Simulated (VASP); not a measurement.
Crystal: SnAu.

```
CELL_PARAMETERS angstrom
4.36103 0.00000 0.00000
-2.18051 3.77676 0.00000
0.00000 0.00000 5.59400
ATOMIC_POSITIONS crystal
Sn 0.66667 0.33333 0.75000
Sn 0.33333 0.66667 0.25000
Au 0.00000 0.00000 0.50000
Au 0.00000 0.00000 0.00000
```

The cell is a database's computed one.

* Program: VASP 6.6.1
* Task: relaxation of cell and atoms
* Functional: LDA
* Potentials or basis: VASP PAW LDA potentials, release 64 (Sn_d, Au)
* Cutoff: 600 eV
* k mesh: 12 × 12 × 8
* Occupations: gaussian, width 0.1 eV
* Spin: no spin polarisation

At the start: pressure -3.9 GPa; volume 23.03 Å³/atom.

Question: How do energy, volume and symmetry change on relaxing?

Answer: Over 7 steps the energy falls by 12.7 meV/atom and the volume is 22.03 Å³/atom (-4.4 %); space group P6_3/mmc (No. 194, to 0.05 Å).

The path:
```csv
step,energy change (eV),largest force (eV/Å),pressure (GPa),volume (Å³)
1,0.0000,0.0000,-3.87,92.14
2,-0.0111,0.0000,4.05,84.91
3,-0.0506,0.0000,-0.03,88.17
4,-0.0506,0.0000,0.05,88.09
5,-0.0506,0.0000,-0.03,88.16
6,-0.0506,0.0000,-0.06,88.18
7,-0.0506,0.0000,-0.01,88.12
```

Final structure:
```yaml
crystal:
  lattice:
    - [4.29598, 0.00000, 0.00000]
    - [-2.14799, 3.72042, 0.00000]
    - [0.00000, 0.00000, 5.51355]
  atoms:
    - { symbol: Sn, position: [0.66667, 0.33333, 0.75000] }
    - { symbol: Sn, position: [0.33333, 0.66667, 0.25000] }
    - { symbol: Au, position: [0.00000, 0.00000, 0.50000] }
    - { symbol: Au, position: [0.00000, 0.00000, 0.00000] }
```

Run time: the LDA cell relaxation behind this (4 atoms in its input) took 11 min of wall time on one MPI rank of Intel Xeon Platinum 8488C (Sapphire Rapids). Command: `mpirun -np 1 vasp_std > vasp.out`. The host was shared with other jobs.
